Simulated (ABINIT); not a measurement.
Write an ASE script for ABINIT 10.8.3 (patched build) that does the following.

```yaml
Task: single point
Functional: PBE
Potentials_or_basis: JTH PAW PBE v2.0
Cutoff: 626 eV
k_mesh: 8 × 8 × 8
Occupations: fermi-dirac, width 0.05 eV
Spin: no spin polarisation
Fine-grid_cutoff: 1224.51 eV
Exchange_and_correlation_inside_the_PAW_spheres: full angular mesh (pawxcdev 0, this build's default; the released program takes 1)
```

The structure of LuBi lies in POSCAR:

```
LuBi
1.0
    0.0000000000      3.1019669897      3.1019669897
    3.1019669897      0.0000000000      3.1019669897
    3.1019669897      3.1019669897      0.0000000000
Bi Lu
1 1
Direct
    0.0000000000      0.0000000000      0.0000000000
    0.5000000000      0.5000000000      0.5000000000
```

The cell comes from a database or a generator and needn't be the stable form of this composition.

These files were run (other wordings do the same):

run.py

```python
import json, os
import numpy as np
from ase.units import GPa
from ase.calculators.abinit import Abinit, AbinitProfile
from ase.io import read

atoms = read('POSCAR')

profile = AbinitProfile(command='abinit', pp_paths=[os.path.abspath('pseudos')])
params = dict(
    pps='pawxml', xc='PBE',
    ecut=625.8619,
    pawecutdg=1224.5124,
    kptopt=1,
    ngkpt=[8, 8, 8],
    nshiftk=1,
    shiftk=[0.0, 0.0, 0.0],
    ixc=11,
    nband=24,
    occopt=3,
    tsmear=0.05,
    nstep=100,
    tolvrs=1e-09,
    prtwf=0,
    prtden=0,
)

atoms.calc = Abinit(profile=profile, directory='run', **params)
energy = atoms.get_potential_energy()
forces = atoms.get_forces()
stress = atoms.get_stress()
print(f'energy {energy:.6f} eV')
print('forces (eV/A)')
print(np.round(forces, 5))
print('stress (GPa, Voigt, tension positive)', np.round(stress / GPa, 4))
json.dump(dict(energy=energy, forces=forces.tolist(), stress=stress.tolist(), cell=atoms.cell.tolist(), frac=atoms.get_scaled_positions(wrap=False).tolist()), open('results.json', 'w'))
```

Potentials or basis: JTH PAW PBE v2.0.

Command:

```sh
$ python run.py
```

It gave:

| Property | Result |
| --- | --- |
| Pressure | 0.6 GPa |
| Band gap on the k mesh | none (metal or under the smearing width) |
| Valence electrons inside the program's atomic spheres | Bi 12.35; Lu 22.61 |

Caveat: spin-orbit coupling is left out, which moves the levels of the heavy elements.

Run time: 70 s on 1 thread of Arm Neoverse V2, with other jobs on the host, peak memory 0.2 GiB.
